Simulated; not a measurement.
## Which functional gives which lattice for GdCo3B2?

Starting cell:

```cif
data_structure
_symmetry_space_group_name_H-M 'P6/mmm'
_symmetry_Int_Tables_number 191
_cell_length_a 5.0486
_cell_length_b 5.0486
_cell_length_c 3.0314
_cell_angle_alpha 90.000
_cell_angle_beta 90.000
_cell_angle_gamma 120.000
_cell_volume 66.91
loop_
_atom_site_label
_atom_site_type_symbol
_atom_site_symmetry_multiplicity
_atom_site_Wyckoff_symbol
_atom_site_fract_x
_atom_site_fract_y
_atom_site_fract_z
_atom_site_occupancy
Gd1 Gd 1 a 0.00000 0.00000 0.00000 1
Co1 Co 3 g 0.50000 0.00000 0.50000 1
B1 B 2 c 0.33333 0.66667 0.00000 1
```

Plane waves and PAW, scalar-relativistic (no spin–orbit coupling), 6×6×8 k-mesh. Spin-polarised, started with antiparallel moments of up to 7.8 μB. In the setting of the table the starting cell (space group P6/mmm) has 5.049 × 5.049 × 3.031 Å, angles 90.0 / 90.0 / 120.0°. Each functional was followed to zero pressure with shape and atoms relaxed, then fitted over four more volumes within ±4 % of it.

(1) What cell, stiffness and gap does each give?

## Answers

(1) 
```
                     functional  V0 (Å³/atom)                                                  cell  B0 (GPa)  B′ from the pressures               gap on the mesh  largest moment in an atom's sphere (μB)  cutoff (eV)
revPBE + D3(BJ) +U (Gd: 6.0 eV)         10.59  4.972 × 4.972 × 2.970 Å, angles 90.0 / 90.0 / 120.0°       221                    4.3  zero (metallic on this mesh)                                     7.04          420
   PBE + D3(BJ) +U (Gd: 6.0 eV)         10.71  4.987 × 4.987 × 2.985 Å, angles 90.0 / 90.0 / 120.0°       217                    4.3  zero (metallic on this mesh)                                     7.05          420
```

The volumes span 1.1 %, from revPBE + D3(BJ) +U (Gd: 6.0 eV) to PBE + D3(BJ) +U (Gd: 6.0 eV), while B0 hardly moves (217 to 221 GPa). Pairwise dispersion terms leave out the screening by a metal's electrons, and so tend to pull metals in too far. Of 3 runs of this kind 1 is left out: 1 is in doubt (a loose fit, a gap or moment that comes and goes along the fit, no cell at zero pressure, a state that may not be the lowest or a known fault).

Caveats: filled bands differ between k-points; not tested for a lower state; one pattern of opposed moments was run, and the real order may differ; state of the open shells carried from another run.

Points behind the fit for PBE + D3(BJ) +U (Gd: 6.0 eV):

```
V (Å³/atom)  E − Emin (meV/atom)  P (GPa)
     10.285                12.42     9.68
     10.499                 2.98     4.58
     10.713                 0.00    -0.01
     10.928                 2.84    -4.13
     11.142                10.91    -7.84
```

Timing: 15 of the runs behind this (inputs of 6 atoms) took 3.2 to 12 s of wall time each (median 8.9 s), on 8 threads of Arm Neoverse V2. Among them: PBE+U single point (2 runs), 3.2 to 4.1 s each; PBE+U fixed-volume relaxation, 11 s. Launch command: `dft run input.yaml --threads 8 --pin off --max-ram 12288MiB --backend cpu --events-out ev --progress --plain --runs-dir out`. This isn't a like-for-like benchmark. The hosts were shared with other jobs. The program was a development build.
